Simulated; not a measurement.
**Calculated ³⁷Cl NMR of the central transition for YCl₃**

Cell: a COD entry whose atoms were relaxed with r2SCAN, the cell held.

Space group C2/m (No. 12); a = 6.9200, b = 11.9400, c = 6.4400 Å, β = 111.00°.

| site | Wyckoff | site symmetry | x | y | z |
| --- | --- | --- | --- | --- | --- |
| Y | 4g | 2 | 0.5000 | 0.6664 | 0.0000 |
| Cl3 | 4i | m | 0.2148 | 0.0000 | 0.2477 |
| Cl5 | 8j | 1 | 0.2382 | 0.1810 | 0.7582 |

One atom of each set is listed; the run and its k-mesh use a cell of 8 atoms with edges of 6.90, 6.90, 6.44 Å.

Method: Kohn–Sham DFT, r2SCAN, plane waves and PAW, scalar-relativistic, 500 eV cutoff, Γ-centred 6×6×6 k-points, Fermi–Dirac smearing 0.01 eV.

³⁷Cl has I = 3/2 and Q = -63.93 mb (Pyykkö 2018); at 23.5 T its Larmor frequency is ν₀ = 81.7 MHz. Only the quadrupole interaction is simulated: positions count from each site's isotropic chemical shift, and shift anisotropy, dipolar and J coupling are left out.

Question: Simulate the second-order pattern (static powder, Gaussian broadening 2 kHz) of site Cl3 (2 Y at 2.65 Å, angle 97°).

Answer: The calculation gives C_Q = 6.10 MHz and η = 0.59, so ν_Q = 3.05 MHz and the centre of gravity lies at -156 ppm (-12.7 kHz).

offset (kHz), height and a bar:
```
    -65.4          0 
    -61.0         13 ####
    -56.6         39 ############
    -52.2         41 ############
    -47.8         43 #############
    -43.4         46 ##############
    -39.1         49 ###############
    -34.7         53 ################
    -30.3         58 #################
    -25.9         64 ###################
    -21.5         74 ######################
    -17.1        100 ##############################
    -12.7         91 ###########################
     -8.3         78 #######################
     -3.9         75 ######################
      0.5         76 #######################
      4.9         67 ####################
      9.3         86 ##########################
     13.7         94 ############################
     18.1         46 ##############
     22.5         40 ############
     26.9         36 ###########
     31.3         12 ####
     35.7          0
```

At Cl3 V_zz stands upright on the plane of its two bonds (within 3°).

Without spin–orbit coupling (the program notes it for Y) the gradients can shift by some per cent, and by up to a factor of two, as the program warns.

The relaxation (4 steps) took 5.4 min of wall time (5.4 min of CPU time) and 1.7 GiB at its peak, on 1 thread of Arm Neoverse V2 (aarch64; 8 cores open to the job, memory cap 3.0 GiB, no GPU), a shared host with a load of 0.6 a core.
